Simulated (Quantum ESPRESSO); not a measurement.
# TiAs (P6_3/mmc) in Quantum ESPRESSO: equation of state

Aim: energy against volume of TiAs in PBEsol, for its equilibrium volume and stiffness.

Everything below comes from runs of Quantum ESPRESSO 7.5. Logs are shortened: lines on timing, memory, paths and dates and some standing lists are left out, and cuts for length are marked.

**1. Starting point**

Symmetry: P6_3/mmc, No. 194, hexagonal system. Conventional cell: a = 3.680 Å, b = 3.680 Å, c = 6.024 Å, α = 90.00°, β = 90.00°, γ = 120.00°. As (site symmetry -6m2) has 6 Ti at 2.60 Å as nearest neighbours. Ti (site symmetry -3m) has 6 As at 2.60 Å as nearest neighbours.

The cell is a database's computed one.

**2. Single point, PBEsol, 16.60 Å³/atom**

Contents of pw.in:

```
&CONTROL
  calculation = 'scf'
  prefix = 'pwscf'
  outdir = './tmp'
  pseudo_dir = './pseudo'
  tstress = .true.
  disk_io = 'nowf'
/
&SYSTEM
  ibrav = 0
  nat = 4
  ntyp = 2
  ecutwfc = 45
  ecutrho = 360
  nbnd = 25
  occupations = 'smearing'
  smearing = 'fd'
  degauss = 0.00367493
/
&ELECTRONS
  conv_thr = 8d-10
  electron_maxstep = 120
  mixing_beta = 0.5
/
ATOMIC_SPECIES
As    74.9216 as_pbesol_v1.uspp.F.UPF
Ti    47.8670 ti_pbesol_v1.4.uspp.F.UPF
CELL_PARAMETERS angstrom
   3.6050605546    0.0000000000    0.0000000000
  -1.8025302773    3.1220740225    0.0000000000
   0.0000000000    0.0000000000    5.9007005559
ATOMIC_POSITIONS crystal
As     0.3333333333    0.6666666667    0.2500000000
As     0.6666666667    0.3333333333    0.7500000000
Ti     0.0000000000    0.0000000000    0.0000000000
Ti     0.0000000000    0.0000000000    0.5000000000
K_POINTS automatic
8 8 5 0 0 0
```

Potentials or basis: GBRV 1.5 PBEsol.

Launch:

```
> OMP_NUM_THREADS=1 mpirun -n 2 pw.x -nk 2 -in pw.in > pw.out
```

pw.out:

```text
This program is part of the open-source Quantum ESPRESSO suite
     for quantum simulation of materials; please cite
         "P. Giannozzi et al., J. Phys.:Condens. Matter 21 395502 (2009);
         "P. Giannozzi et al., J. Phys.:Condens. Matter 29 465901 (2017);
         "P. Giannozzi et al., J. Chem. Phys. 152 154105 (2020);
     in publications or presentations arising from this work. More details at

     Message from routine setup:
     using ibrav=0 with symmetry is DISCOURAGED, use correct ibrav instead

     K-points division:     npool     =       2
     Subspace diagonalization in iterative solution of the eigenvalue problem:
     a serial algorithm will be used

     G-vector sticks info
     --------------------
     sticks:   dense  smooth     PW     G-vecs:    dense   smooth      PW
     Sum        1159     583    163                51721    18365    2973

     Using Slab Decomposition

     bravais-lattice index     =            0
     lattice parameter (alat)  =       6.8126  a.u.
     unit-cell volume          =     448.1836 (a.u.)^3
     number of atoms/cell      =            4
     number of atomic types    =            2
     number of electrons       =        34.00
     number of Kohn-Sham states=           25
     kinetic-energy cutoff     =      45.0000  Ry
     charge density cutoff     =     360.0000  Ry
     scf convergence threshold =      8.0E-10
     mixing beta               =       0.5000
     number of iterations used =            8  plain     mixing
     Exchange-correlation= SLA  PW   PSX  PSC
                           (   1   4  10   8   0   0   0)

     celldm(1)=   6.812577  celldm(2)=   0.000000  celldm(3)=   0.000000
     celldm(4)=   0.000000  celldm(5)=   0.000000  celldm(6)=   0.000000

     crystal axes: (cart. coord. in units of alat)
               a(1) = (   1.000000   0.000000   0.000000 )
               a(2) = (  -0.500000   0.866025   0.000000 )
               a(3) = (   0.000000   0.000000   1.636783 )

     reciprocal axes: (cart. coord. in units 2 pi/alat)
               b(1) = (  1.000000  0.577350 -0.000000 )
               b(2) = (  0.000000  1.154701  0.000000 )
               b(3) = (  0.000000 -0.000000  0.610955 )

     PseudoPot. # 1 for As read from file:
     as_pbesol_v1.uspp.F.UPF
     Pseudo is Ultrasoft + core correction, Zval =  5.0
     Generated by new atomic code, or converted to UPF format
     Using radial grid of  875 points,  6 beta functions with:
                l(1) =   0
                l(2) =   0
                l(3) =   1
                l(4) =   1
                l(5) =   2
                l(6) =   2
     Q(r) pseudized with  8 coefficients,  rinner =    1.300   1.300   1.300
                                                       1.300   1.300

     PseudoPot. # 2 for Ti read from file:
     ti_pbesol_v1.4.uspp.F.UPF
     Pseudo is Ultrasoft + core correction, Zval = 12.0
     Generated by new atomic code, or converted to UPF format
     Using radial grid of  851 points,  6 beta functions with:
                l(1) =   0
                l(2) =   0
                l(3) =   1
                l(4) =   1
                l(5) =   2
                l(6) =   2
     Q(r) pseudized with  6 coefficients,  rinner =    1.000   1.000   1.000
                                                       1.000   1.000

     atomic species   valence    mass     pseudopotential
     As                5.00    74.92160     As( 1.00)
     Ti               12.00    47.86700     Ti( 1.00)

     24 Sym. Ops., with inversion, found (12 have fractional translation)

   Cartesian axes

     site n.     atom                  positions (alat units)
         1        As     tau(   1) = (  -0.0000000   0.5773503   0.4091957  )
         2        As     tau(   2) = (   0.5000000   0.2886751   1.2275870  )
         3        Ti     tau(   3) = (   0.0000000   0.0000000   0.0000000  )
         4        Ti     tau(   4) = (   0.0000000   0.0000000   0.8183913  )

     number of k points=    30  Fermi-Dirac smearing, width (Ry)=  0.0037
                       cart. coord. in units 2pi/alat
        k(    1) = (   0.0000000   0.0000000   0.0000000), wk =   0.0062500
        k(    2) = (   0.0000000   0.0000000   0.1221909), wk =   0.0125000
        k(    3) = (   0.0000000   0.0000000   0.2443819), wk =   0.0125000
        k(    4) = (   0.0000000   0.1443376   0.0000000), wk =   0.0375000
        k(    5) = (   0.0000000   0.1443376   0.1221909), wk =   0.0750000
        k(    6) = (   0.0000000   0.1443376   0.2443819), wk =   0.0750000
[... 22 lines left out ...]
        k(   29) = (   0.2500000   0.5773503   0.1221909), wk =   0.0750000
        k(   30) = (   0.2500000   0.5773503   0.2443819), wk =   0.0750000

     Dense  grid:    51721 G-vectors     FFT dimensions: (  45,  45,  72)

     Smooth grid:    18365 G-vectors     FFT dimensions: (  30,  30,  48)

     Check: negative core charge=   -0.000004

     Initial potential from superposition of free atoms

     starting charge      31.9995, renormalised to      34.0000

     negative rho (up, down):  1.333E-03 0.000E+00
     Starting wfcs are   28 randomized atomic wfcs

     Self-consistent Calculation

     iteration #  1     ecut=    45.00 Ry     beta= 0.50
     Davidson diagonalization with overlap
     ethr =  1.00E-02,  avg # of iterations =  3.2

     negative rho (up, down):  1.601E-03 0.000E+00

     total energy              =    -318.27918144 Ry
     estimated scf accuracy    <       0.67749096 Ry

     iteration #  2     ecut=    45.00 Ry     beta= 0.50
     Davidson diagonalization with overlap
     ethr =  1.99E-03,  avg # of iterations =  3.9

     negative rho (up, down):  1.136E-03 0.000E+00

     total energy              =    -318.39402686 Ry
     estimated scf accuracy    <       0.71543134 Ry

     iteration #  3     ecut=    45.00 Ry     beta= 0.50
     Davidson diagonalization with overlap
     ethr =  1.99E-03,  avg # of iterations =  2.9

     negative rho (up, down):  1.018E-03 0.000E+00

     total energy              =    -318.53196539 Ry
     estimated scf accuracy    <       0.01083084 Ry

     iteration #  4     ecut=    45.00 Ry     beta= 0.50
     Davidson diagonalization with overlap
     ethr =  3.19E-05,  avg # of iterations =  3.3
[... 46 lines left out ...]
     negative rho (up, down):  9.750E-04 0.000E+00

     total energy              =    -318.53543158 Ry
     estimated scf accuracy    <       0.00000002 Ry

     iteration # 10     ecut=    45.00 Ry     beta= 0.50
     Davidson diagonalization with overlap
     ethr =  5.63E-11,  avg # of iterations =  1.8

     negative rho (up, down):  9.750E-04 0.000E+00

     total energy              =    -318.53543158 Ry
     estimated scf accuracy    <          5.0E-09 Ry

     iteration # 11     ecut=    45.00 Ry     beta= 0.50
     Davidson diagonalization with overlap
     ethr =  1.48E-11,  avg # of iterations =  3.2

     negative rho (up, down):  9.750E-04 0.000E+00

     End of self-consistent calculation

          k = 0.0000 0.0000 0.0000 (  2297 PWs)   bands (ev):

   -44.7587 -44.7213 -21.2112 -21.1884 -21.1884 -21.1489 -21.1489 -20.8561
    -0.9353   1.4083   5.9332   9.1797   9.1797  10.7097  11.9401  11.9401
    12.1289  12.1289  13.1515  13.2025  13.2025  13.8762  13.8762  15.6194
    16.5812

          k = 0.0000 0.0000 0.1222 (  2286 PWs)   bands (ev):

   -44.7551 -44.7248 -21.1847 -21.1847 -21.1781 -21.1527 -21.1527 -20.8908
    -0.7809   1.0469   6.5100   9.3326   9.3326  10.4561  11.4291  11.4291
    12.0577  12.0577  12.8705  13.2523  13.2523  14.4662  14.4662  14.8957
    17.2015

          k = 0.0000 0.0000 0.2444 (  2304 PWs)   bands (ev):

   -44.7458 -44.7342 -21.1748 -21.1748 -21.1626 -21.1626 -21.0905 -20.9808
    -0.3372   0.3286   7.8415   9.3683   9.7834   9.7834  10.5054  10.5054
    12.3875  12.3875  12.8490  12.8490  13.0197  13.8388  15.7086  15.7086
    16.8853

          k = 0.0000 0.1443 0.0000 (  2281 PWs)   bands (ev):

   -44.7577 -44.7203 -21.2077 -21.2016 -21.1915 -21.1597 -21.1513 -20.8546
    -0.7242   1.4248   6.1921   8.9612   9.2308  10.4706  11.1878  11.2137
    11.4122  12.2900  13.2173  13.3998  13.6857  13.8548  14.6284  15.5729
    16.4007

          k = 0.0000 0.1443 0.1222 (  2288 PWs)   bands (ev):
[... 34 lines left out ...]
          k = 0.0000 0.4330 0.0000 (  2280 PWs)   bands (ev):

   -44.7528 -44.7158 -21.2651 -21.2115 -21.2064 -21.1903 -21.1626 -20.8474
     0.6474   1.4649   6.9184   7.8760   8.5091   9.2077   9.4357  10.6631
    10.7376  12.9698  13.1920  13.5998  13.6249  13.8315  14.7708  15.2789
    16.8056

          k = 0.0000 0.4330 0.1222 (  2286 PWs)   bands (ev):

   -44.7493 -44.7193 -21.2600 -21.2167 -21.2022 -21.1668 -21.1582 -20.8808
     0.7246   1.3875   6.8574   7.5501   8.8965   9.3211   9.5648  10.5402
    10.9006  12.6837  13.1262  13.5057  13.7695  14.2639  14.5459  15.4951
    16.6797

          k = 0.0000 0.4330 0.2444 (  2284 PWs)   bands (ev):

   -44.7401 -44.7286 -21.2466 -21.2301 -21.1913 -21.1778 -21.0736 -20.9677
     0.9285   1.1826   6.8690   7.1186   9.4348   9.6405   9.6988  10.0957
    11.4510  12.1201  13.1749  13.3389  13.9385  14.1945  15.0891  15.7924
    16.0801

          k = 0.0000-0.5774 0.0000 (  2296 PWs)   bands (ev):

   -44.7518 -44.7149 -21.2781 -21.2221 -21.2095 -21.1867 -21.1649 -20.8459
     1.1774   1.3539   6.2238   8.3912   8.4958   9.0703   9.1329  10.5129
    10.7919  12.8200  13.3652  13.3947  13.6605  13.9110  14.3848  15.5309
    16.8318

          k = 0.0000-0.5774 0.1222 (  2278 PWs)   bands (ev):

   -44.7483 -44.7184 -21.2727 -21.2275 -21.2052 -21.1692 -21.1549 -20.8792
     1.2058   1.3482   6.2596   7.5552   9.1690   9.2423   9.2465  10.5445
    10.7832  12.6739  13.4270  13.5638  13.7093  14.0268  14.2794  15.7065
    16.4516

          k = 0.0000-0.5774 0.2444 (  2294 PWs)   bands (ev):

   -44.7391 -44.7277 -21.2588 -21.2415 -21.1941 -21.1804 -21.0708 -20.9655
     1.2686   1.3227   6.4314   6.8519   9.4193   9.5698   9.5709  10.0448
    11.4495  12.1938  13.5109  13.6034  13.8423  14.0412  14.7285  15.8085
    16.2114

          k = 0.1250 0.2165 0.0000 (  2279 PWs)   bands (ev):

   -44.7560 -44.7187 -21.2227 -21.2020 -21.1979 -21.1768 -21.1565 -20.8520
    -0.3242   1.4519   6.6835   8.6276   9.1391   9.6317  10.4129  10.4869
    11.2001  12.6006  13.2981  13.4178  13.7962  13.9411  15.4521  15.6727
    16.2124

          k = 0.1250 0.2165 0.1222 (  2283 PWs)   bands (ev):

   -44.7524 -44.7223 -21.2183 -21.1943 -21.1817 -21.1684 -21.1605 -20.8861
    -0.1940   1.2180   6.9686   8.8560   9.0674   9.4932  10.2146  10.4152
    11.6359  12.3941  12.9542  13.2710  13.8122  14.6696  15.1360  15.1512
    16.1978

          k = 0.1250 0.2165 0.2444 (  2291 PWs)   bands (ev):

   -44.7431 -44.7316 -21.2070 -21.1929 -21.1839 -21.1710 -21.0826 -20.9747
     0.1731   0.6989   7.6265   8.4078   9.4331   9.6719  10.0549  10.1503
    12.1691  12.2172  12.5380  12.8107  14.2388  14.3924  14.8546  15.4524
    15.9493

          k = 0.1250 0.3608 0.0000 (  2277 PWs)   bands (ev):

   -44.7535 -44.7165 -21.2511 -21.2091 -21.2000 -21.1928 -21.1649 -20.8485
     0.3722   1.4817   7.5431   7.7206   8.3653   9.1957   9.6435   9.9745
    11.4003  13.1017  13.1325  13.6021  13.7291  13.7538  15.0683  15.4013
    16.5539
[... 57 lines left out ...]
          k = 0.2500 0.5774 0.0000 (  2294 PWs)   bands (ev):

   -44.7511 -44.7142 -21.2616 -21.2374 -21.2083 -21.1880 -21.1843 -20.8449
     1.4234   1.4261   6.8199   7.6475   7.9433   8.8733   8.9425   9.8464
    12.3396  13.1204  13.2186  13.3448  13.4244  14.0817  14.4049  15.6406
    15.8093

          k = 0.2500 0.5774 0.1222 (  2292 PWs)   bands (ev):

   -44.7476 -44.7177 -21.2565 -21.2327 -21.2134 -21.1928 -21.1525 -20.8780
     1.4296   1.4315   6.8917   7.4763   7.9551   9.0237   9.1262   9.5942
    12.3563  12.7830  13.0530  13.5002  13.8460  13.9561  14.3007  15.2144
    16.1445

          k = 0.2500 0.5774 0.2444 (  2281 PWs)   bands (ev):

   -44.7384 -44.7270 -21.2432 -21.2268 -21.2203 -21.2051 -21.0688 -20.9639
     1.4397   1.4402   7.0212   7.2033   8.2423   8.8334   9.3848   9.4001
    12.3112  12.4383  13.1691  13.5771  13.7995  14.0721  14.3141  14.7706
    16.9578

     the Fermi energy is    12.1887 ev

!    total energy              =    -318.53543158 Ry
     estimated scf accuracy    <          1.6E-11 Ry
     smearing contrib. (-TS)   =      -0.00248001 Ry
     internal energy E=F+TS    =    -318.53295157 Ry

     The total energy is F=E-TS. E is the sum of the following terms:
     one-electron contribution =     -95.09189660 Ry
     hartree contribution      =      61.25517558 Ry
     xc contribution           =     -98.77780419 Ry
     ewald contribution        =    -185.91842637 Ry

     convergence has been achieved in  11 iterations

     Computing stress (Cartesian axis) and pressure

     negative rho (up, down):  9.750E-04 0.000E+00
          total   stress  (Ry/bohr**3)                   (kbar)     P=       50.70
   0.00026678  -0.00000000   0.00000000           39.24       -0.00        0.00
   0.00000000   0.00026678   0.00000000            0.00       39.24        0.00
   0.00000000   0.00000000   0.00050037            0.00        0.00       73.61

=------------------------------------------------------------------------------=
   JOB DONE.
=------------------------------------------------------------------------------=
```

Run time: 24 s. Hardware: 2 MPI ranks of Arm Neoverse V1, shared host; peak memory 0.32 GiB.

Results:

```yaml
Free_energy: -4333.8953 eV
Pressure: 5.1 GPa
Band_gap_on_the_k_mesh: none (metal or under the smearing width)
```

**3. Single point, PBEsol, 16.96 Å³/atom**

Changes to pw.in since step 2:

```diff
@@ -28,5 +28,5 @@
 CELL_PARAMETERS angstrom
-   3.6050605546    0.0000000000    0.0000000000
-  -1.8025302773    3.1220740225    0.0000000000
-   0.0000000000    0.0000000000    5.9007005559
+   3.6304491415    0.0000000000    0.0000000000
+  -1.8152245707    3.1440611837    0.0000000000
+   0.0000000000    0.0000000000    5.9422561543
 ATOMIC_POSITIONS crystal
```

Potentials or basis: GBRV 1.5 PBEsol.

Launch:

```
> OMP_NUM_THREADS=1 mpirun -n 2 pw.x -nk 2 -in pw.in > pw.out
```

It took 23 s on 2 MPI ranks of Arm Neoverse V1, shared host; peak memory 0.32 GiB.

It converged, with:

```yaml
Free_energy: -4333.9266 eV
Pressure: 2.0 GPa
Band_gap_on_the_k_mesh: none (metal or under the smearing width)
```

**4. Single point, PBEsol, 17.31 Å³/atom**

Changes to pw.in since step 3:

```diff
@@ -28,5 +28,5 @@
 CELL_PARAMETERS angstrom
-   3.6304491415    0.0000000000    0.0000000000
-  -1.8152245707    3.1440611837    0.0000000000
-   0.0000000000    0.0000000000    5.9422561543
+   3.6554875130    0.0000000000    0.0000000000
+  -1.8277437565    3.1657450495    0.0000000000
+   0.0000000000    0.0000000000    5.9832385263
 ATOMIC_POSITIONS crystal
```

Launch:

```
> OMP_NUM_THREADS=1 mpirun -n 2 pw.x -nk 2 -in pw.in > pw.out
```

Run time: 23 s. Hardware: 2 MPI ranks of Arm Neoverse V1, shared host; peak memory 0.32 GiB.

The run converged. Its results:

```
Free energy            : -4333.9324 eV
Pressure               : -0.7 GPa
Band gap on the k mesh : none (metal or under the smearing width)
```

**5. Single point, PBEsol, 17.66 Å³/atom**

Changes to pw.in since step 4:

```diff
@@ -28,5 +28,5 @@
 CELL_PARAMETERS angstrom
-   3.6554875130    0.0000000000    0.0000000000
-  -1.8277437565    3.1657450495    0.0000000000
-   0.0000000000    0.0000000000    5.9832385263
+   3.6801875022    0.0000000000    0.0000000000
+  -1.8400937511    3.1871358676    0.0000000000
+   0.0000000000    0.0000000000    6.0236670400
 ATOMIC_POSITIONS crystal
```

Launch:

```
> OMP_NUM_THREADS=1 mpirun -n 2 pw.x -nk 2 -in pw.in > pw.out
```

Wall time 27 s (2 MPI ranks of Arm Neoverse V1, shared host); peak memory 0.32 GiB.

It converged, with:

* Free energy: -4333.9153 eV
* Pressure: -3.2 GPa
* Band gap on the k mesh: none (metal or under the smearing width)

**6. Single point, PBEsol, 18.02 Å³/atom**

Changes to pw.in since step 5:

```diff
@@ -28,5 +28,5 @@
 CELL_PARAMETERS angstrom
-   3.6801875022    0.0000000000    0.0000000000
-  -1.8400937511    3.1871358676    0.0000000000
-   0.0000000000    0.0000000000    6.0236670400
+   3.7045603152    0.0000000000    0.0000000000
+  -1.8522801576    3.2082433428    0.0000000000
+   0.0000000000    0.0000000000    6.0635600373
 ATOMIC_POSITIONS crystal
```

Potentials or basis: GBRV 1.5 PBEsol.

Launch:

```
> OMP_NUM_THREADS=1 mpirun -n 2 pw.x -nk 2 -in pw.in > pw.out
```

Wall time 25 s (2 MPI ranks of Arm Neoverse V1, shared host); peak memory 0.34 GiB.

It converged, with:

| Property | Result |
| --- | --- |
| Free energy | -4333.8777 eV |
| Pressure | -5.4 GPa |
| Band gap on the k mesh | none (metal or under the smearing width) |

**7. Single point, PBEsol, 18.37 Å³/atom**

Changes to pw.in since step 6:

```diff
@@ -28,5 +28,5 @@
 CELL_PARAMETERS angstrom
-   3.7045603152    0.0000000000    0.0000000000
-  -1.8522801576    3.2082433428    0.0000000000
-   0.0000000000    0.0000000000    6.0635600373
+   3.7286165757    0.0000000000    0.0000000000
+  -1.8643082878    3.2290766755    0.0000000000
+   0.0000000000    0.0000000000    6.1029349071
 ATOMIC_POSITIONS crystal
```

Launch:

```
> OMP_NUM_THREADS=1 mpirun -n 2 pw.x -nk 2 -in pw.in > pw.out
```

It took 26 s on 2 MPI ranks of Arm Neoverse V1, shared host; peak memory 0.34 GiB.

It converged, with:

- Free energy: -4333.8218 eV
- Pressure: -7.3 GPa
- Band gap on the k mesh: none (metal or under the smearing width)

**8. Single point, PBEsol, 18.72 Å³/atom**

Changes to pw.in since step 7:

```diff
@@ -28,5 +28,5 @@
 CELL_PARAMETERS angstrom
-   3.7286165757    0.0000000000    0.0000000000
-  -1.8643082878    3.2290766755    0.0000000000
-   0.0000000000    0.0000000000    6.1029349071
+   3.7523663662    0.0000000000    0.0000000000
+  -1.8761831831    3.2496445974    0.0000000000
+   0.0000000000    0.0000000000    6.1418081520
 ATOMIC_POSITIONS crystal
```

Launch:

```
> OMP_NUM_THREADS=1 mpirun -n 2 pw.x -nk 2 -in pw.in > pw.out
```

Run time: 26 s. Hardware: 2 MPI ranks of Arm Neoverse V1, shared host; peak memory 0.34 GiB.

The run converged. Its results:

```
Free energy            : -4333.7494 eV
Pressure               : -9.1 GPa
Band gap on the k mesh : none (metal or under the smearing width)
```

**9. Equation of state, PBEsol**

Potentials or basis: GBRV 1.5 PBEsol.

No new run: the results of the series are fitted here.

What came out:

| Quantity | Value |
| --- | --- |
| Equilibrium volume | 17.22 Å³/atom |
| Bulk modulus at fixed shape and positions | 130 GPa |
| Pressure derivative of the bulk modulus | 4.3 |

Energy against volume, from the lowest point:
```tsv
volume (Å³/atom)	energy (meV/atom)
16.603	9.26
16.957	1.45
17.310	0.00
17.663	4.27
18.017	13.65
18.370	27.64
18.723	45.75
```

Caveat: the cell was scaled at fixed shape and fractional positions, which overstates the stiffness of a crystal with free parameters, most of all of layers and chains.
